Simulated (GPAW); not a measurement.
**VH2 in GPAW: convergence with density grid spacing (A)**

Crystal: VH2.

```xyz
3
Lattice="0.0000 2.1355 2.1355 2.1355 0.0000 2.1355 2.1355 2.1355 0.0000" Properties=species:S:1:pos:R:3 pbc="T T T"
V     0.0000    0.0000    0.0000
H     3.2032    3.2032    3.2032
H     1.0677    1.0677    1.0677
```

```yaml
Program: GPAW 26.7.0
Task: convergence study
Functional: PBE
Potentials_or_basis: GPAW PAW data sets (gpaw-data 1.2.1)
Cutoff: 600 eV
Basis: pw
Grid_spacing: 0.24 Å
k_mesh: 8 × 8 × 8
Occupations: fermi-dirac, width 0.05 eV
Spin: collinear spin, ferromagnetic start
Starting_moments: "[2.0, 0.0, 0.0] μB"
```

These are the settings of the first run; the series varies density grid spacing (A), with any setting tied to it.

Hardware: 1 thread of Arm Neoverse V1, on a shared host.

```tsv
density grid spacing (A)	energy less the tightest run, at zero smearing (meV/atom)	SCF cycles	CPU time (s)	peak memory (GiB)
0.24	-0.02	18	21	0.14
0.2	0.11	18	23	0.14
0.17	0.07	18	36	0.15
0.15	0.03	18	50	0.16
0.13	0.02	18	59	0.17
0.11	0.01	18	91	0.2
0.09	0.00	18	180	0.28
```

Against the tightest run, the energy stays within 1 meV/atom from 0.24 on. The tightest run that finished is the yardstick and may itself not be fully converged.
